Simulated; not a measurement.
YAlGeO5 — ¹⁷O NMR of the central transition

Cell: a computed structure from the Materials Project (it need not be an observed phase).

```cif
data_YAlGeO5
_symmetry_space_group_name_H-M 'Pbam'
_symmetry_Int_Tables_number 55
_cell_length_a 7.3267
_cell_length_b 8.4199
_cell_length_c 5.6745
_cell_angle_alpha 90.000
_cell_angle_beta 90.000
_cell_angle_gamma 90.000
loop_
_atom_site_label
_atom_site_type_symbol
_atom_site_symmetry_multiplicity
_atom_site_Wyckoff_symbol
_atom_site_fract_x
_atom_site_fract_y
_atom_site_fract_z
Y Y 4 g 0.3573 0.3261 0.0000
Al Al 4 f 0.5000 0.0000 0.2496
Ge Ge 4 h 0.1202 0.1443 0.5000
O13 O 4 g 0.3391 0.0532 0.0000
O17 O 4 h 0.3466 0.0689 0.5000
O21 O 8 i 0.1057 0.2874 0.2533
O29 O 4 e 0.0000 0.0000 0.2852
```

One atom of each set is listed.

The numbers come from a DFT calculation (r2SCAN, plane waves and PAW, scalar-relativistic, 500 eV cutoff, Γ-centred 3×3×4 k-points, Fermi–Dirac smearing 0.02 eV).

¹⁷O has I = 5/2 and Q = -25.58 mb (Pyykkö 2018); at 35.2 T its Larmor frequency is ν₀ = 203.3 MHz. Only the quadrupole interaction is simulated: positions count from each site's isotropic chemical shift, and J coupling is left out, as are shift anisotropy and dipolar coupling, which fast spinning averages.

Simulated pattern of one O site (fast magic-angle spinning, Gaussian broadening 0.1 kHz):

(offset (kHz), height): (-3.153, 0), (-3.047, 1), (-2.942, 7), (-2.836, 8), (-2.730, 9), (-2.624, 9), (-2.519, 17), (-2.413, 24), (-2.307, 25), (-2.201, 27), (-2.095, 29), (-1.990, 31), (-1.884, 34), (-1.778, 40), (-1.672, 68), (-1.567, 100), (-1.461, 77), (-1.355, 71), (-1.249, 72), (-1.143, 82), (-1.038, 87), (-0.932, 67), (-0.826, 57), (-0.720, 50), (-0.615, 46), (-0.509, 43), (-0.403, 40), (-0.297, 37), (-0.192, 35), (-0.086, 25), (0.020, 3), (0.126, 0)

**Question.** Which |C_Q| and η does the pattern imply?

**Answer.** The pattern spans 2.94 kHz before broadening and its centre of gravity is at -1.27 kHz, which fixes P_Q; the places of the horns and steps fix η. That gives P_Q = 6.57 MHz, |C_Q| = 6.17 MHz and η = 0.63, the values that the calculation gives site O17 (1 Ge at 1.78 Å, 2 Al at 1.90 Å). The other sites have |C_Q| = 1.12, 5.25, 3.15 MHz. The sign of C_Q can't be read from the pattern.

At O17 V_zz points along its shortest bond, to Ge (within 4°).

At this cell the r2SCAN pressure is -7 GPa, so with r2SCAN the cell would shrink if it were relaxed. The entry's cell may itself be off. The largest force is 0.4 eV/Å, so the atoms aren't at the calculated equilibrium and relaxing them would move these values. Without spin–orbit coupling (the program notes it for Y) the gradients can shift by some per cent, and by up to a factor of two, as the program warns.

The run took 2.6 min of wall time (2.6 min of CPU time) and 1.6 GiB at its peak, on 1 thread of Arm Neoverse V2 (aarch64; 8 cores open to the job, memory cap 2.5 GiB, no GPU), a shared host with a load of 0.5 a core.
